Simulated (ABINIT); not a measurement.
**GaBi in ABINIT: convergence with boxcutmin**

GaBi:

```
Bi Ga
1.0
     0.00000    3.18266    3.18266
     3.18266    0.00000    3.18266
     3.18266    3.18266    0.00000
Bi Ga
1 1
Direct
  0.00000 0.00000 0.00000
  0.75000 0.75000 0.75000
```

The cell comes from a database or a generator and needn't be the stable form of this composition.

* Program: ABINIT 10.8.3 (patched build)
* Task: single point
* Functional: PBEsol
* Potentials or basis: JTH PAW PBE v2.0
* Cutoff: 599 eV
* k mesh: 7 × 7 × 7
* Occupations: cold (ABINIT), width 0.05 eV
* Spin: no spin polarisation

These are the settings of the first run; the series varies boxcutmin, with any setting tied to it.

Hardware: 1 thread of Arm Neoverse V2 (shared host).

```csv
boxcutmin,energy less the tightest run (meV/atom),SCF cycles,CPU time (s),peak memory (GiB)
1.3,-0.08,13,22,0.11
1.5,0.00,13,27,0.12
1.7,0.01,13,28,0.12
1.85,0.00,13,33,0.13
2,-0.01,13,33,0.15
2.3,0.00,13,47,0.18
2.7,0.00,13,59,0.24
```

Against the tightest run, the energy stays within 1 meV/atom from 1.3 on. The tightest run that finished is the yardstick and may itself not be fully converged.
